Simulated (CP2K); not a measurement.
NbRu:

```
Ru Nb
1.0
     3.00000    0.00000    0.00000
     0.00000    3.00000    0.00000
     0.00000    0.00000    3.38000
Ru Nb
1 1
Direct
  0.50000 0.50000 0.50000
  0.00000 0.00000 0.00000
```

| Property | Result |
| --- | --- |
| Program | CP2K 2026.2 |
| Task | single point |
| Functional | PBEsol |
| Potentials or basis | POTENTIAL_UZH Ru GTH-PBE-q16, Nb GTH-PBE-q13; TZVP-MOLOPT-PBE-GTH basis |
| Density cutoff | 6123 eV |
| k mesh | 9 × 9 × 8 |
| Occupations | fermi-dirac, width 0.05 eV |
| Spin | no spin polarisation |

On this cell: pressure 7.6 GPa; largest force under 0.003 eV/Å; band gap on the k mesh none (metal or under the smearing width).

The same run follows on a disturbed copy (atoms moved at random, drawn with an rms of 0.05 Å):

```
Ru Nb
1.0
     3.00000    0.00000    0.00000
     0.00000    3.00000    0.00000
     0.00000    0.00000    3.38000
Ru Nb
1 1
Cartesian
  1.4928 1.5349 1.7247
  -0.0354 -0.0095 -0.0319
```

Question: What changes?

Answer: The energy (extrapolated to zero smearing) moves by +8.6 meV/atom; pressure 8.3 GPa; largest force 0.408 eV/Å; band gap on the k mesh none (metal or under the smearing width).

Forces in eV/Å, atoms in the order of the input:
```
Ru  -0.150 -0.233 -0.299
Nb   0.151  0.233  0.299
```

Stress tensor (GPa, compression positive):
```
9.08 0.05 0.05
0.05 8.85 0.09
0.05 0.09 6.86
```

Caveats: the potentials were made for another functional, which shifts forces and pressure; the basis of atomic orbitals isn't converged, which shifts pressures, moduli and gaps.

Time and hardware: of two timed runs behind this (PBEsol single point; inputs of 2 atoms), the shorter needed 88 s of wall time and the longer 2 min, on one thread of Arm Neoverse V2. Launch command: `OMP_NUM_THREADS=1 cp2k.psmp -i nbru_scf.inp -o nbru_scf.out`. The hosts were shared, so the times are rough.
